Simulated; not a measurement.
# C on a Ga site in GaAs, calculated

All numbers are calculated (PBEsol, collinear spin where a state has unpaired electrons to hold, no spin-orbit coupling; PAW set soft_2, 420 eV, k-mesh 2×2×2 shifted by half a step), not measured.

The relaxed host crystal (Kohn–Sham gap 0.43 eV over the whole zone):

```xyz
2
Lattice="0.0000 2.8289 2.8289 2.8289 0.0000 2.8289 2.8289 2.8289 0.0000" Properties=species:S:1:pos:R:3 pbc="T T T"
Ga    0.0000    0.0000    0.0000
As    1.4145    1.4145    1.4145
```

Supercell of 32 atoms, rows of the matrix [[-1,-1,3],[-1,-1,-1],[3,-1,-1]] times the cell vectors; C on a Ga site at (0.000, 0.000, 0.000) in fractions of the cell above. Atoms are relaxed at the host's cell; charged cells sit in a uniform background.

Q: How does the lattice relax around the defect, and where do the electrons go?

A: Distances from the C atom (Å), by shell of the perfect crystal:

| shell | perfect crystal | charge +1 | charge 0 |
| --- | --- | --- | --- |
| 4 As | 2.45 | 2.10 | 2.14 |

| charge | moment of the cell (μB) | moment on C (μB) | gap of the cell on the mesh (eV) | carriers |
| --- | --- | --- | --- | --- |
| +1 | 0.00 | 0.00 | 1.02 | none in the bands |
| 0 | 0.50 | 0.06 | 0.00 | in a band of the host or near its edge |

On this mesh the host's own supercell has a gap of 2.03 eV.

Q: What do these numbers say about the valence and the carriers?

A: At charge 0 a carrier lies in a band of the host or at its edge (levels aligned by the semicore states), so it isn't shown to be bound to the defect (semilocal functionals spread carriers too far and can miss a bound one), and no level is taken from that state.

No formation energy is given for the neutral state, since the neutral cell holds a carrier in a band.

No transition between neighbouring charges can be given. At the conduction band bottom the charges +1 and 0 tie once band filling is counted. Lowest charge for a Fermi level at the valence band top: +1, at mid gap: +1 (among the charges +1, 0). With the Fermi level at the valence band top the state +1 costs 3.98 eV, and 4.19 eV with the Fermi level at mid gap, which lies 0.21 eV above the valence band top; atoms are taken from and to the elements' standard states.

Relaxed cell at charge +1:

```
GaAs C_Ga charge 1
1.0
     5.6579    5.6579   -5.6579
    -5.6579   -5.6579   -5.6579
    -5.6579    5.6579    5.6579
C Ga As
1 15 16
Direct
  0.2500 0.5000 0.2500
  0.4994 0.2606 0.2500
  0.7500 0.0000 0.2500
  0.7500 0.5000 0.7500
  0.0106 0.5000 0.4994
  0.2500 0.2606 0.4994
  0.4894 0.9889 0.4894
  0.7389 0.7394 0.4894
  0.0106 0.7494 0.2500
  0.4994 0.5000 0.0106
  0.7611 0.2506 0.0006
  0.0006 0.2506 0.7611
  0.2500 0.0000 0.7500
  0.4894 0.7394 0.7389
  0.0006 0.0111 0.0006
  0.2500 0.7494 0.0106
  0.2500 0.5000 0.0359
  0.5074 0.2515 0.0015
  0.7441 0.9941 0.9926
  0.7559 0.5000 0.4985
  0.0359 0.5000 0.2500
  0.2500 0.2859 0.2500
  0.4985 0.0059 0.2500
  0.7559 0.7485 0.2500
  0.0015 0.7574 0.0015
  0.4985 0.5000 0.7559
  0.7441 0.2426 0.7441
  0.0015 0.2515 0.5074
  0.2500 0.0059 0.4985
  0.4641 0.7141 0.4641
  0.9926 0.9941 0.7441
  0.2500 0.7485 0.7559
```

Caveats: semilocal functionals make gaps too small, which shifts levels too; small supercell, so energies and levels can be off by tenths of an eV; the atoms kept the symmetry of the start, so a distorted state could lie lower; the program doubts the potential alignment, as is usual in cells this small.

Timing: 6 of the runs behind this took 1.5 s to 2.6 min of wall time each (median 8.9 s), on 8 threads of Arm Neoverse V1. For example: PBEsol cell relaxation (2 atoms), 2.8 s; PBEsol phonon run, 8.4 s; PBEsol single point (32 atoms), 9.3 s; PBEsol relaxation (2 runs, 32 atoms), 40 s to 2.6 min each. Launch command: `dft run input.yaml --threads 8 --pin off --max-ram 16384MiB --backend cpu --events-out ev --progress --plain --runs-dir out`. The times give a sense of scale, and aren't a controlled comparison. The machines were shared, so the times are rough. The program was a development build.
